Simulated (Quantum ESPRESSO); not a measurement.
# BW (Cmcm) in Quantum ESPRESSO: further runs

One crystal, BW, is run at these levels: PBEsol; tasks: single point, equation of state.

All numbers are computed with Quantum ESPRESSO 7.5; they aren't measurements. Logs are shortened: lines on timing, memory, paths and dates and some standing lists are left out, and cuts for length are marked.

## (1) Starting point

The structure is orthorhombic, space group Cmcm (No. 63). Conventional cell: a = 3.162 Å, b = 8.482 Å, c = 3.095 Å, α = 90.00°, β = 90.00°, γ = 90.00°. W (site symmetry m2m) has 7 B at 2.32 to 2.50 Å as nearest neighbours. Around B (site symmetry m2m) lie 2 B at 1.86 Å.

The cell comes from a database or a generator and needn't be the stable form of this composition.

## (2) Single point, PBEsol, 9.75 Å³/atom

Contents of pw.in:

```
&CONTROL
  calculation = 'scf'
  prefix = 'pwscf'
  outdir = './tmp'
  pseudo_dir = './pseudo'
  tprnfor = .true.
  tstress = .true.
  disk_io = 'nowf'
/
&SYSTEM
  ibrav = 0
  nat = 4
  ntyp = 2
  ecutwfc = 76
  nbnd = 25
  occupations = 'smearing'
  smearing = 'fd'
  degauss = 0.00367493
/
&ELECTRONS
  conv_thr = 8d-10
  electron_maxstep = 120
  mixing_beta = 0.5
/
ATOMIC_SPECIES
W    183.8400 W.upf
B     10.8100 B.upf
CELL_PARAMETERS angstrom
   1.5486336156   -4.1545380056    0.0000000000
   1.5486336156    4.1545380056    0.0000000000
   0.0000000000    0.0000000000    3.0319429241
ATOMIC_POSITIONS crystal
W      0.1446147700    0.8553852300    0.2500000000
W      0.8553852300    0.1446147700    0.7500000000
B      0.4389781600    0.5610218400    0.2500000000
B      0.5610218400    0.4389781600    0.7500000000
K_POINTS automatic
9 9 9 0 0 0
```

Potentials or basis: PseudoDojo 0.4.1 SR PBEsol standard.

Started as:

```bash
OMP_NUM_THREADS=1 pw.x -in pw.in > pw.out
```

pw.out:

```text
This program is part of the open-source Quantum ESPRESSO suite
     for quantum simulation of materials; please cite
[... 9 lines left out ...]
     --------------------
     sticks:   dense  smooth     PW     G-vecs:    dense   smooth      PW
     Sum        1115    1115    349                23549    23549    4161

     Using Slab Decomposition

     bravais-lattice index     =            0
     lattice parameter (alat)  =       8.3786  a.u.
     unit-cell volume          =     263.2807 (a.u.)^3
     number of atoms/cell      =            4
     number of atomic types    =            2
     number of electrons       =        34.00
     number of Kohn-Sham states=           25
     kinetic-energy cutoff     =      76.0000  Ry
     charge density cutoff     =     304.0000  Ry
     scf convergence threshold =      8.0E-10
     mixing beta               =       0.5000
     number of iterations used =            8  plain     mixing
     Exchange-correlation= PBESOL
                           (   1   4  10   8   0   0   0)

     celldm(1)=   8.378640  celldm(2)=   0.000000  celldm(3)=   0.000000
     celldm(4)=   0.000000  celldm(5)=   0.000000  celldm(6)=   0.000000

     crystal axes: (cart. coord. in units of alat)
               a(1) = (   0.349280  -0.937018   0.000000 )
               a(2) = (   0.349280   0.937018   0.000000 )
               a(3) = (   0.000000   0.000000   0.683827 )

     reciprocal axes: (cart. coord. in units 2 pi/alat)
               b(1) = (  1.431515 -0.533608  0.000000 )
               b(2) = (  1.431515  0.533608 -0.000000 )
               b(3) = ( -0.000000  0.000000  1.462358 )

     PseudoPot. # 1 for W  read from file:
     W.upf
     Pseudo is Norm-conserving + core correction, Zval = 14.0
     Generated using ONCVPSP code by D. R. Hamann
     Using radial grid of 1396 points,  8 beta functions with:
                l(1) =   0
                l(2) =   0
                l(3) =   1
                l(4) =   1
                l(5) =   2
                l(6) =   2
                l(7) =   3
                l(8) =   3

     PseudoPot. # 2 for B  read from file:
     B.upf
     Pseudo is Norm-conserving + core correction, Zval =  3.0
     Generated using ONCVPSP code by D. R. Hamann
     Using radial grid of 1534 points,  4 beta functions with:
                l(1) =   0
                l(2) =   0
                l(3) =   1
                l(4) =   1

     atomic species   valence    mass     pseudopotential
     W                14.00   183.84000     W ( 1.00)
     B                 3.00    10.81000     B ( 1.00)

      8 Sym. Ops., with inversion, found ( 4 have fractional translation)

   Cartesian axes

     site n.     atom                  positions (alat units)
         1        W      tau(   1) = (   0.3492802   0.6660049   0.1709568  )
         2        W      tau(   2) = (   0.3492802  -0.6660049   0.5128704  )
         3        B      tau(   3) = (   0.3492802   0.1143572   0.1709568  )
         4        B      tau(   4) = (   0.3492802  -0.1143572   0.5128704  )

     number of k points=   125  Fermi-Dirac smearing, width (Ry)=  0.0037

     Number of k-points >= 100: set verbosity='high' to print them.

     Dense  grid:    23549 G-vectors     FFT dimensions: (  48,  48,  32)

     Initial potential from superposition of free atoms

     starting charge      33.9986, renormalised to      34.0000
     Starting wfcs are   28 randomized atomic wfcs

     Self-consistent Calculation

     iteration #  1     ecut=    76.00 Ry     beta= 0.50
     Davidson diagonalization with overlap
     ethr =  1.00E-02,  avg # of iterations =  2.9

     total energy              =    -315.02096442 Ry
     estimated scf accuracy    <       0.42771907 Ry

     iteration #  2     ecut=    76.00 Ry     beta= 0.50
     Davidson diagonalization with overlap
     ethr =  1.26E-03,  avg # of iterations =  2.2

     total energy              =    -315.15699464 Ry
     estimated scf accuracy    <       0.13421217 Ry

     iteration #  3     ecut=    76.00 Ry     beta= 0.50
     Davidson diagonalization with overlap
     ethr =  3.95E-04,  avg # of iterations =  2.0

     total energy              =    -315.18296173 Ry
     estimated scf accuracy    <       0.00165284 Ry

     iteration #  4     ecut=    76.00 Ry     beta= 0.50
     Davidson diagonalization with overlap
     ethr =  4.86E-06,  avg # of iterations =  9.1

     total energy              =    -315.18340030 Ry
     estimated scf accuracy    <       0.00034956 Ry

     iteration #  5     ecut=    76.00 Ry     beta= 0.50
     Davidson diagonalization with overlap
     ethr =  1.03E-06,  avg # of iterations =  2.0

     total energy              =    -315.18343229 Ry
     estimated scf accuracy    <       0.00002899 Ry

     iteration #  6     ecut=    76.00 Ry     beta= 0.50
     Davidson diagonalization with overlap
     ethr =  8.53E-08,  avg # of iterations =  2.2

     total energy              =    -315.18344185 Ry
     estimated scf accuracy    <       0.00000581 Ry

     iteration #  7     ecut=    76.00 Ry     beta= 0.50
     Davidson diagonalization with overlap
     ethr =  1.71E-08,  avg # of iterations =  2.0

     total energy              =    -315.18344318 Ry
     estimated scf accuracy    <       0.00000005 Ry

     iteration #  8     ecut=    76.00 Ry     beta= 0.50
     Davidson diagonalization with overlap
     ethr =  1.55E-10,  avg # of iterations =  4.3

     total energy              =    -315.18344323 Ry
     estimated scf accuracy    <          6.0E-09 Ry

     iteration #  9     ecut=    76.00 Ry     beta= 0.50
     Davidson diagonalization with overlap
     ethr =  1.77E-11,  avg # of iterations =  2.7

     total energy              =    -315.18344323 Ry
     estimated scf accuracy    <          7.3E-09 Ry

     iteration # 10     ecut=    76.00 Ry     beta= 0.50
     Davidson diagonalization with overlap
     ethr =  1.77E-11,  avg # of iterations =  2.0

     End of self-consistent calculation

     Number of k-points >= 100: set verbosity='high' to print the bands.

     the Fermi energy is    23.0936 ev

!    total energy              =    -315.18344323 Ry
     estimated scf accuracy    <          2.9E-11 Ry
     smearing contrib. (-TS)   =      -0.00079932 Ry
     internal energy E=F+TS    =    -315.18264392 Ry

     The total energy is F=E-TS. E is the sum of the following terms:
     one-electron contribution =     -21.26968457 Ry
     hartree contribution      =      33.59429357 Ry
     xc contribution           =     -71.32516954 Ry
     ewald contribution        =    -256.18208337 Ry

     convergence has been achieved in  10 iterations

     Forces acting on atoms (cartesian axes, Ry/au):

     atom    1 type  1   force =     0.00000000   -0.00879146    0.00000000
     atom    2 type  1   force =    -0.00000000    0.00879146    0.00000000
     atom    3 type  2   force =     0.00000000    0.00394420    0.00000000
     atom    4 type  2   force =    -0.00000000   -0.00394420    0.00000000

     Total force =     0.013627     Total SCF correction =     0.000007

     Computing stress (Cartesian axis) and pressure

          total   stress  (Ry/bohr**3)                   (kbar)     P=      209.59
   0.00140670   0.00000000   0.00000000          206.93        0.00        0.00
  -0.00000000   0.00145654   0.00000000           -0.00      214.26        0.00
   0.00000000   0.00000000   0.00141111            0.00        0.00      207.58

=------------------------------------------------------------------------------=
   JOB DONE.
=------------------------------------------------------------------------------=
```

It took 2.9 min on 1 thread of Arm Neoverse V1, shared host; peak memory 0.2 GiB.

What came out:

```yaml
Free_energy: -4288.2892 eV
Pressure: 21.0 GPa
Largest_force: 0.226 eV/Å
Band_gap_on_the_k_mesh: none (metal or under the smearing width)
```

## (3) Single point, PBEsol, 9.96 Å³/atom

Changes to pw.in since step 2:

```diff
@@ -28,5 +28,5 @@
 CELL_PARAMETERS angstrom
-   1.5486336156   -4.1545380056    0.0000000000
-   1.5486336156    4.1545380056    0.0000000000
-   0.0000000000    0.0000000000    3.0319429241
+   1.5595398454   -4.1837962795    0.0000000000
+   1.5595398454    4.1837962795    0.0000000000
+   0.0000000000    0.0000000000    3.0532953384
 ATOMIC_POSITIONS crystal
```

Potentials or basis: PseudoDojo 0.4.1 SR PBEsol standard.

Started as:

```bash
OMP_NUM_THREADS=1 pw.x -in pw.in > pw.out
```

Run time: 3.3 min. Hardware: 1 thread of Arm Neoverse V1, shared host; peak memory 0.21 GiB.

It converged, with:

* Free energy: -4288.3747 eV
* Pressure: 12.0 GPa
* Largest force: 0.156 eV/Å
* Band gap on the k mesh: none (metal or under the smearing width)

## (4) Single point, PBEsol, 10.17 Å³/atom

Changes to pw.in since step 3:

```diff
@@ -28,5 +28,5 @@
 CELL_PARAMETERS angstrom
-   1.5595398454   -4.1837962795    0.0000000000
-   1.5595398454    4.1837962795    0.0000000000
-   0.0000000000    0.0000000000    3.0532953384
+   1.5702956325   -4.2126509587    0.0000000000
+   1.5702956325    4.2126509587    0.0000000000
+   0.0000000000    0.0000000000    3.0743532130
 ATOMIC_POSITIONS crystal
```

Started as:

```bash
OMP_NUM_THREADS=1 pw.x -in pw.in > pw.out
```

Wall time 3.4 min (1 thread of Arm Neoverse V1, shared host); peak memory 0.21 GiB.

It converged, with:

```
Free energy            : -4288.4160 eV
Pressure               : 3.9 GPa
Largest force          : 0.091 eV/Å
Band gap on the k mesh : none (metal or under the smearing width)
```

## (5) Single point, PBEsol, 10.38 Å³/atom

Changes to pw.in since step 4:

```diff
@@ -28,5 +28,5 @@
 CELL_PARAMETERS angstrom
-   1.5702956325   -4.2126509587    0.0000000000
-   1.5702956325    4.2126509587    0.0000000000
-   0.0000000000    0.0000000000    3.0743532130
+   1.5809060600   -4.2411156800    0.0000000000
+   1.5809060600    4.2411156800    0.0000000000
+   0.0000000000    0.0000000000    3.0951265000
 ATOMIC_POSITIONS crystal
```

Started as:

```bash
OMP_NUM_THREADS=1 pw.x -in pw.in > pw.out
```

Run time: 3.4 min. Hardware: 1 thread of Arm Neoverse V1, shared host; peak memory 0.22 GiB.

The run converged. Its results:

```
Free energy            : -4288.4173 eV
Pressure               : -3.4 GPa
Largest force          : 0.045 eV/Å
Band gap on the k mesh : none (metal or under the smearing width)
```

## (6) Single point, PBEsol, 10.58 Å³/atom

Changes to pw.in since step 5:

```diff
@@ -28,5 +28,5 @@
 CELL_PARAMETERS angstrom
-   1.5809060600   -4.2411156800    0.0000000000
-   1.5809060600    4.2411156800    0.0000000000
-   0.0000000000    0.0000000000    3.0951265000
+   1.5913759417   -4.2692033574    0.0000000000
+   1.5913759417    4.2692033574    0.0000000000
+   0.0000000000    0.0000000000    3.1156246239
 ATOMIC_POSITIONS crystal
```

Potentials or basis: PseudoDojo 0.4.1 SR PBEsol standard.

Started as:

```bash
OMP_NUM_THREADS=1 pw.x -in pw.in > pw.out
```

Run time: 3.4 min. Hardware: 1 thread of Arm Neoverse V1, shared host; peak memory 0.22 GiB.

It converged, with:

```yaml
Free_energy: -4288.3827 eV
Pressure: -10.0 GPa
Largest_force: 0.027 eV/Å
Band_gap_on_the_k_mesh: none (metal or under the smearing width)
```

## (7) Single point, PBEsol, 10.79 Å³/atom

Changes to pw.in since step 6:

```diff
@@ -28,5 +28,5 @@
 CELL_PARAMETERS angstrom
-   1.5913759417   -4.2692033574    0.0000000000
-   1.5913759417    4.2692033574    0.0000000000
-   0.0000000000    0.0000000000    3.1156246239
+   1.6017098412   -4.2969262339    0.0000000000
+   1.6017098412    4.2969262339    0.0000000000
+   0.0000000000    0.0000000000    3.1358565195
 ATOMIC_POSITIONS crystal
```

Started as:

```bash
OMP_NUM_THREADS=1 pw.x -in pw.in > pw.out
```

Wall time 4 min (1 thread of Arm Neoverse V1, shared host); peak memory 0.22 GiB.

It converged, with:

```
Free energy            : -4288.3157 eV
Pressure               : -15.9 GPa
Largest force          : 0.081 eV/Å
Band gap on the k mesh : none (metal or under the smearing width)
```

## (8) Single point, PBEsol, 11.00 Å³/atom

Changes to pw.in since step 7:

```diff
@@ -28,5 +28,5 @@
 CELL_PARAMETERS angstrom
-   1.6017098412   -4.2969262339    0.0000000000
-   1.6017098412    4.2969262339    0.0000000000
-   0.0000000000    0.0000000000    3.1358565195
+   1.6119120898   -4.3242959287    0.0000000000
+   1.6119120898    4.3242959287    0.0000000000
+   0.0000000000    0.0000000000    3.1558306664
 ATOMIC_POSITIONS crystal
```

Started as:

```bash
OMP_NUM_THREADS=1 pw.x -in pw.in > pw.out
```

Wall time 4.1 min (1 thread of Arm Neoverse V1, shared host); peak memory 0.23 GiB.

It converged, with:

| Item | Value |
| --- | --- |
| Free energy | -4288.2195 eV |
| Pressure | -21.3 GPa |
| Largest force | 0.132 eV/Å |
| Band gap on the k mesh | none (metal or under the smearing width) |

## (9) Equation of state, PBEsol

Potentials or basis: PseudoDojo 0.4.1 SR PBEsol standard.

This step only gathers the single runs of the series.

What came out:

```
Equilibrium volume                        : 10.28 Å³/atom
Bulk modulus at fixed shape and positions : 361 GPa
Pressure derivative of the bulk modulus   : 4.2
```

Energy against volume, from the lowest point:
```tsv
volume (Å³/atom)	energy (meV/atom)
9.754	32.03
9.961	10.65
10.169	0.34
10.376	0.00
10.584	8.65
10.791	25.41
10.999	49.47
```

Caveat: the cell was scaled at fixed shape and fractional positions, which overstates the stiffness of a crystal with free parameters, most of all of layers and chains. Spin-orbit coupling is left out, which matters for the levels of W.
